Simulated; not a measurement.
Input file:

```yaml
crystal:
  lattice:
    - [5.9003693593, 0.0, 0.0]
    - [-2.9501846797, 7.7265186176, 0.0]
    - [0.0, 0.0, 26.0548554067]
  atoms:
    - { symbol: Ta, position: [0.216119371, 0.9322387421, 0.3070444981] }
    - { symbol: Ta, position: [0.216119371, 0.4322387421, 0.3070444981] }
    - { symbol: Ta, position: [0.716119371, 0.9322387421, 0.3070444981] }
    - { symbol: Ta, position: [0.716119371, 0.4322387421, 0.3070444981] }
    - { symbol: "N", position: [0.8593432452, 0.7186864905, 0.3193033616] }
    - { symbol: "N", position: [0.8593432452, 0.2186864905, 0.3193033616] }
    - { symbol: "N", position: [0.3593432452, 0.7186864905, 0.3193033616] }
    - { symbol: "N", position: [0.3593432452, 0.2186864905, 0.3193033616] }
    - { symbol: Ta, position: [0.0754626163, 0.6509252326, 0.3805976791] }
    - { symbol: Ta, position: [0.0754626163, 0.1509252326, 0.3805976791] }
    - { symbol: Ta, position: [0.5754626163, 0.6509252326, 0.3805976791] }
    - { symbol: Ta, position: [0.5754626163, 0.1509252326, 0.3805976791] }
    - { symbol: "N", position: [0.7186864905, 0.437372981, 0.3928565426] }
    - { symbol: "N", position: [0.7186864905, 0.937372981, 0.3928565426] }
    - { symbol: "N", position: [0.2186864905, 0.437372981, 0.3928565426] }
    - { symbol: "N", position: [0.2186864905, 0.937372981, 0.3928565426] }
    - { symbol: Ta, position: [0.9360004047, 0.3708379468, 0.4553999842] }
    - { symbol: Ta, position: [0.9358391063, 0.8719104752, 0.4542437781] }
    - { symbol: Ta, position: [0.4349221405, 0.3707457392, 0.4553805138] }
    - { symbol: Ta, position: [0.436494211, 0.872911185, 0.454286103] }
    - { symbol: "N", position: [0.5784659932, 0.1569801058, 0.4692857172] }
    - { symbol: "N", position: [0.5778268103, 0.6570141789, 0.4649658118] }
    - { symbol: "N", position: [0.0779052527, 0.1556961552, 0.4682677855] }
    - { symbol: "N", position: [0.0792628283, 0.6570960858, 0.4649682392] }
    - { symbol: Ta, position: [0.7909071686, 0.0766813111, 0.530169206] }
    - { symbol: Ta, position: [0.792353719, 0.5847276334, 0.5265330192] }
    - { symbol: Ta, position: [0.2856290226, 0.0766360685, 0.5301559894] }
    - { symbol: Ta, position: [0.2965804849, 0.5925633578, 0.5264986709] }
    - { symbol: "N", position: [0.4381399013, 0.8759469797, 0.5350916594] }
    - { symbol: "N", position: [0.4523230439, 0.4096995052, 0.5375535989] }
    - { symbol: "N", position: [0.9360267613, 0.872268747, 0.5344119247] }
    - { symbol: "N", position: [0.9577249299, 0.4101281754, 0.5376419544] }
    - { symbol: H, position: [0.3254878162, 0.0864583041, 0.6029446743] }
    - { symbol: Si, position: [0.0573307696, 0.1144482459, 0.6151547087] }
    - { symbol: H, position: [-0.238922086, 0.0861188541, 0.60298946] }
    - { symbol: H, position: [-0.0157472708, -0.0321747409, 0.6526896553] }
    - { symbol: H, position: [0.1400983245, 0.2803827315, 0.6446833093] }
basis:
  ecutwfc: 420
kpoints:
  mp_grid: { grid: [4, 3, 1] }
hamiltonian:
  xc: pbe
scf:
  occupations: { method: gaussian, width: 0.1 }
output:
  forces: true
  eigenvalues: true
  write_density: true
  volumetric_format: npy
efield:
  axis: 3
  dipole_correction: true
  ramp_width: 0.04
```

Run as
```bash
dft run input.yaml --threads 4 --pin off --max-ram 12288MiB --backend cpu --events-out ev --progress --plain --runs-dir out
```

These are results of DFT PBE, scalar-relativistic, plane waves, PAW, not measurements.

Part of what the program printed, abridged (iterations and final results):

```
SCF iter   1: F=—  HF=-165780.215851 eV  |F-HF|=—  |Δ(HF+E_count)|=         —  Δρ=6.98e-3  dr2=2.00e0  ethr=1.77e-3  p=-0.166 e·Å  D=-2.53e-2 V/Å  ΔV_dip=0.66 eV  dr2_dipole=3.56e-1  V_vac-E_F(+/−)=4.53/3.87 eV  ⟨swp⟩=8.6  Hψ=6833  notcnv=0  defer=39
efield: sawtooth ramp at fractional position 0.9599 (placed from the atoms, in the widest stretch of the axis that holds none; the zero of the levels goes with the place), width 0.0400; the density the first Hamiltonian is built on has a dipole p = -0.166 e·Å; the dipole correction subtracts the counter field D = -2.53e-2 V/Å, which shifts the + side's vacuum level by +0.66 eV against the − side's; the planar-averaged density in the ramp window peaks in size at 1.7e-5 e/Å³
SCF iter   2: F=—  HF=-165780.839195 eV  |F-HF|=—  |Δ(HF+E_count)|=   6.23e-1  Δρ=1.08e-2  dr2=1.37e1  ethr=6.75e-4  p=0.115 e·Å  D=1.75e-2 V/Å  ΔV_dip=-0.46 eV  dr2_dipole=3.30e0  V_vac-E_F(+/−)=3.73/4.18 eV  ⟨swp⟩=3.9  Hψ=2122  notcnv=0  defer=196  recentre
SCF iter   3: F=—  HF=-165780.072128 eV  |F-HF|=—  |Δ(HF+E_count)|=   7.67e-1  Δρ=3.46e-3  dr2=6.86e-1  ethr=6.75e-4  p=-0.121 e·Å  D=-1.84e-2 V/Å  ΔV_dip=0.48 eV  dr2_dipole=2.23e-1  V_vac-E_F(+/−)=4.47/3.99 eV  ⟨swp⟩=3.1  Hψ=2332  notcnv=0  defer=154
SCF iter   4: F=—  HF=-165780.054502 eV  |F-HF|=—  |Δ(HF+E_count)|=   1.76e-2  Δρ=1.17e-3  dr2=1.01e-1  ethr=2.32e-4  p=-0.091 e·Å  D=-1.39e-2 V/Å  ΔV_dip=0.36 eV  dr2_dipole=2.50e-2  V_vac-E_F(+/−)=4.47/4.10 eV  ⟨swp⟩=1.3  Hψ=1335  notcnv=0  defer=138
SCF iter   5: F=—  HF=-165780.046581 eV  |F-HF|=—  |Δ(HF+E_count)|=   7.92e-3  Δρ=3.37e-4  dr2=4.79e-3  ethr=3.43e-5  p=-0.058 e·Å  D=-8.82e-3 V/Å  ΔV_dip=0.23 eV  dr2_dipole=4.88e-4  V_vac-E_F(+/−)=4.38/4.15 eV  ⟨swp⟩=2.0  Hψ=1484  notcnv=0  defer=138
SCF iter   6: F=—  HF=-165780.048314 eV  |F-HF|=—  |Δ(HF+E_count)|=   1.73e-3  Δρ=2.79e-4  dr2=1.96e-3  ethr=1.62e-6  p=-0.049 e·Å  D=-7.48e-3 V/Å  ΔV_dip=0.19 eV  dr2_dipole=8.45e-5  V_vac-E_F(+/−)=4.37/4.18 eV  ⟨swp⟩=2.4  Hψ=2041  notcnv=0  defer=138
SCF iter   7: F=—  HF=-165780.048252 eV  |F-HF|=—  |Δ(HF+E_count)|=   6.13e-5  Δρ=1.39e-4  dr2=5.14e-4  ethr=6.62e-7  p=-0.046 e·Å  D=-7.01e-3 V/Å  ΔV_dip=0.18 eV  dr2_dipole=1.59e-5  V_vac-E_F(+/−)=4.37/4.19 eV  ⟨swp⟩=2.7  Hψ=1836  notcnv=0  defer=138
SCF iter   8: F=—  HF=-165780.048295 eV  |F-HF|=—  |Δ(HF+E_count)|=   4.31e-5  Δρ=7.78e-5  dr2=1.36e-4  ethr=1.74e-7  p=-0.044 e·Å  D=-6.77e-3 V/Å  ΔV_dip=0.18 eV  dr2_dipole=3.89e-6  V_vac-E_F(+/−)=4.37/4.20 eV  ⟨swp⟩=2.9  Hψ=2180  notcnv=0  defer=138
SCF iter   9: F=—  HF=-165780.048295 eV  |F-HF|=—  |Δ(HF+E_count)|=   8.61e-8  Δρ=2.74e-5  dr2=1.84e-5  ethr=4.59e-8  p=-0.043 e·Å  D=-6.61e-3 V/Å  ΔV_dip=0.17 eV  dr2_dipole=1.34e-6  V_vac-E_F(+/−)=4.37/4.20 eV  ⟨swp⟩=2.3  Hψ=1718  notcnv=0  defer=138
SCF iter  10: F=—  HF=-165780.047529 eV  |F-HF|=—  |Δ(HF+E_count)|=   7.67e-4  Δρ=1.56e-5  dr2=5.82e-6  ethr=6.22e-9  p=-0.043 e·Å  D=-6.49e-3 V/Å  ΔV_dip=0.17 eV  dr2_dipole=5.85e-8  V_vac-E_F(+/−)=4.37/4.20 eV  ⟨swp⟩=2.4  Hψ=2174  notcnv=0  defer=185
SCF iter  11: F=—  HF=-165780.047531 eV  |F-HF|=—  |Δ(HF+E_count)|=   1.85e-6  Δρ=8.28e-6  dr2=2.00e-6  ethr=1.97e-9  p=-0.042 e·Å  D=-6.45e-3 V/Å  ΔV_dip=0.17 eV  dr2_dipole=1.12e-7  V_vac-E_F(+/−)=4.37/4.20 eV  ⟨swp⟩=2.4  Hψ=1688  notcnv=0  defer=185
SCF iter  12: F=—  HF=-165780.047531 eV  |F-HF|=—  |Δ(HF+E_count)|=   6.79e-7  Δρ=5.36e-6  dr2=7.48e-7  ethr=6.75e-10  p=-0.042 e·Å  D=-6.43e-3 V/Å  ΔV_dip=0.17 eV  dr2_dipole=2.07e-10  V_vac-E_F(+/−)=4.37/4.20 eV  ⟨swp⟩=2.3  Hψ=1669  notcnv=0  defer=185
SCF iter  13: F=—  HF=-165780.047532 eV  |F-HF|=—  |Δ(HF+E_count)|=   2.80e-7  Δρ=3.30e-6  dr2=2.95e-7  ethr=2.53e-10  p=-0.042 e·Å  D=-6.42e-3 V/Å  ΔV_dip=0.17 eV  dr2_dipole=1.86e-10  V_vac-E_F(+/−)=4.37/4.20 eV  ⟨swp⟩=2.3  Hψ=1688  notcnv=0  defer=185
SCF iter  14: F=—  HF=-165780.047532 eV  |F-HF|=—  |Δ(HF+E_count)|=   7.33e-8  Δρ=2.23e-6  dr2=1.40e-7  ethr=9.96e-11  p=-0.042 e·Å  D=-6.41e-3 V/Å  ΔV_dip=0.17 eV  dr2_dipole=1.84e-9  V_vac-E_F(+/−)=4.37/4.20 eV  ⟨swp⟩=2.0  Hψ=1685  notcnv=0  defer=185
SCF iter  15: F=-165780.047532 eV  HF=-165780.047532 eV  |F-HF|=5.47e-9  |Δ(HF+E_count)|=   4.68e-8  Δρ=1.37e-6  dr2=5.25e-8  ethr=3.38e-11  p=-0.042 e·Å  D=-6.41e-3 V/Å  ΔV_dip=0.17 eV  dr2_dipole=4.01e-10  V_vac-E_F(+/−)=4.37/4.20 eV  ⟨swp⟩=23.0  Hψ=7342  notcnv=0
SCF 1 converged in 15 iterations: F = -165780.047532 eV  dr2 = 5.25e-8
SCF converged after 15 iterations
Free energy (F): -165780.047532 eV
Harris-Foulkes:  -165780.047532 eV  (|F-HF|=5.47e-9)
Internal energy: -165779.956027 eV  (E = F + TS)
E sigma→0 (E₀):  -165780.001780 eV
Entropy (-TS):   -0.091504 eV (-2.473 meV/atom)
Fermi energy:    3.079698 eV
Dipole field:    D = -0.006403 V/Å  (p = -0.042028 e·Å, saw-weighted, corrected)
Work function:   Φ+ = 4.3718 eV   Φ− = 4.2050 eV
Levels:          The Fermi level and band energies are counted from a zero that moves with the ramp; work functions are not
--- Per-component energies (eV) ---
  E_band       = -5672.929397
  E_kinetic    = 8021.750261
  E_local      = -374865.891314  (includes V_loc(G=0)·N_el)
  E_nonlocal   = 985.624122
  E_hartree    = 183439.737036
  E_xc         = -4543.304656
  E_vxc        = -4574.177209  (∫ρ·V_xc dr)
  E_paw        = -136894.338292  (= ΣΔE_a)
  E_vpaw       = -2117.040479  (= ΣTr[D̂ρ^β])
  E_aug_tail   = -0.001365  (compensation charges beyond the density's cutoff)
  E_efield     = 0.000135  (sawtooth field / dipole correction)
  E_vefield    = -2.650548  (∫n·V_field dr)
  E_ewald      = 158076.468046
  E_smearing   = -0.091504  (= −TS)
--- Forces (eV/Å), atoms counted from 1 ---
  atom   1  Ta     0.02270066     0.20614240     0.51909926
  atom   2  Ta    -0.00024409     0.21792698     0.50763822
  atom   3  Ta    -0.03198079     0.20895266     0.50222470
  atom   4  Ta    -0.01182564     0.27621021     0.54309799
  atom   5  N      0.01075354    -0.43008776     0.41001746
  atom   6  N      0.00021081    -0.46117045     0.49916547
  atom   7  N      0.00302006    -0.45561235     0.49318089
  atom   8  N      0.01271047    -0.46148490     0.49787540
  atom   9  Ta     0.03178121     0.10339268    -0.65099917
  atom  10  Ta    -0.00414893     0.13210885    -0.18631811
  atom  11  Ta    -0.03262865     0.09072172    -0.66561569
  atom  12  Ta     0.00062456     0.13302395    -0.33953259
  atom  13  N      0.00073644    -0.02098601    -0.40088509
  atom  14  N     -0.00358294     0.22656215    -0.65834864
  atom  15  N     -0.00176609     0.01586574    -0.40723279
  atom  16  N      0.00317147     0.21981951    -0.66224457
  atom  17  Ta     0.00240114     0.00177760    -0.00542561
  atom  18  Ta     0.00228577    -0.00506680    -0.00763912
  atom  19  Ta    -0.00399705     0.00082982    -0.00553595
  atom  20  Ta    -0.00215693    -0.00287455     0.00201387
  atom  21  N     -0.00088912    -0.00385851    -0.00451550
  atom  22  N      0.00214851    -0.00009965     0.00321995
  atom  23  N      0.00001300    -0.00107796     0.00501395
  atom  24  N     -0.00122550    -0.00059650     0.00395126
  atom  25  Ta     0.00005969    -0.00197311    -0.00789922
  atom  26  Ta    -0.00115862     0.00907392     0.00293633
  atom  27  Ta     0.00052131    -0.00094661    -0.01228966
  atom  28  Ta    -0.00026333     0.00844331     0.00078762
  atom  29  N      0.00174391     0.00256314     0.00251329
  atom  30  N      0.01204589    -0.00223015     0.00195509
  atom  31  N      0.00003760    -0.01352100     0.01030407
  atom  32  N     -0.01024469    -0.00378264     0.00568107
  atom  33  H     -0.00081298    -0.00180752    -0.00024396
  atom  34  Si    -0.00223614    -0.00097137     0.00705409
  atom  35  H      0.00228094     0.00009482    -0.00113417
  atom  36  H     -0.00099290     0.01771344    -0.01201930
  atom  37  H      0.00090773    -0.00310064     0.01005176
--- Band table (eV; the first three rows and the last of 7) ---
  k-point 0: bands = ["-65.5892", "-65.5740", "-65.5567", "-65.5509", "-65.5402", "-65.5064", "-65.2218", "-65.1856", "-65.1251", "-65.0925", "-65.0869", "-65.0596", "-65.0479", "-65.0107", "-64.9242", "-64.8920", "-32.6900", "-32.4232", "-32.3896", "-32.3604", "-32.3354", "-32.3191", "-32.2969", "-32.2832", "-32.2104", "-32.1980", "-32.1901", "-32.1772", "-32.1624", "-32.1475", "-32.1282", "-32.0810", "-32.0421", "-31.9860", "-31.9579", "-31.9382", "-31.9187", "-31.8987", "-31.8806", "-31.8657", "-31.8526", "-31.7797", "-31.7461", "-31.7263", "-31.6510", "-31.6329", "-31.6250", "-31.5938", "-31.5888", "-31.5710", "-31.5680", "-31.5527", "-31.4889", "-31.4664", "-31.4532", "-31.4417", "-31.4 ...
  k-point 1: bands = ["-65.5891", "-65.5740", "-65.5567", "-65.5509", "-65.5402", "-65.5064", "-65.2218", "-65.1856", "-65.1251", "-65.0926", "-65.0869", "-65.0596", "-65.0478", "-65.0107", "-64.9242", "-64.8920", "-32.6895", "-32.4144", "-32.3797", "-32.3531", "-32.3299", "-32.3148", "-32.2911", "-32.2816", "-32.2265", "-32.2124", "-32.2066", "-32.1674", "-32.1610", "-32.1514", "-32.1237", "-32.0959", "-32.0545", "-31.9863", "-31.9594", "-31.9381", "-31.9314", "-31.8975", "-31.8780", "-31.8571", "-31.8431", "-31.7755", "-31.7472", "-31.7325", "-31.6549", "-31.6316", "-31.6244", "-31.5847", "-31.5722", "-31.5677", "-31.5613", "-31.5509", "-31.4912", "-31.4680", "-31.4672", "-31.4439", "-31.4 ...
  k-point 2: bands = ["-65.5850", "-65.5690", "-65.5551", "-65.5526", "-65.5452", "-65.5105", "-65.2165", "-65.1909", "-65.1196", "-65.0924", "-65.0877", "-65.0644", "-65.0425", "-65.0162", "-64.9197", "-64.8965", "-32.5936", "-32.4023", "-32.3640", "-32.3481", "-32.3245", "-32.3137", "-32.2810", "-32.2611", "-32.1847", "-32.1769", "-32.1696", "-32.1609", "-32.1330", "-32.1242", "-32.0898", "-32.0465", "-32.0236", "-32.0130", "-31.9734", "-31.9296", "-31.9071", "-31.8899", "-31.8498", "-31.8280", "-31.7974", "-31.7894", "-31.7625", "-31.7207", "-31.6941", "-31.6662", "-31.6614", "-31.6263", "-31.6161", "-31.6080", "-31.5768", "-31.5528", "-31.5180", "-31.5034", "-31.4741", "-31.4504", "-31.4 ...
  k-point 6: bands = ["-65.5790", "-65.5611", "-65.5574", "-65.5568", "-65.5475", "-65.5157", "-65.2049", "-65.2025", "-65.1087", "-65.1033", "-65.0762", "-65.0759", "-65.0297", "-65.0289", "-64.9112", "-64.9050", "-32.3784", "-32.3711", "-32.3558", "-32.3403", "-32.3280", "-32.3168", "-32.2999", "-32.2697", "-32.2302", "-32.2099", "-32.1866", "-32.1526", "-32.0787", "-32.0689", "-32.0089", "-32.0000", "-31.9630", "-31.9525", "-31.9381", "-31.9325", "-31.8828", "-31.8471", "-31.8368", "-31.8189", "-31.8159", "-31.8047", "-31.7441", "-31.7389", "-31.7010", "-31.6915", "-31.6851", "-31.6737", "-31.6472", "-31.6401", "-31.5714", "-31.5643", "-31.5467", "-31.5415", "-31.5351", "-31.5223", "-31.4 ...
```

The run converged.

The run took 29 s on 4 threads of Intel(R) Xeon(R) 6975P-C (Granite Rapids) (shared host), peak memory 4.1 GiB.

Spin–orbit coupling is left out, which can shift energies with elements as heavy as these.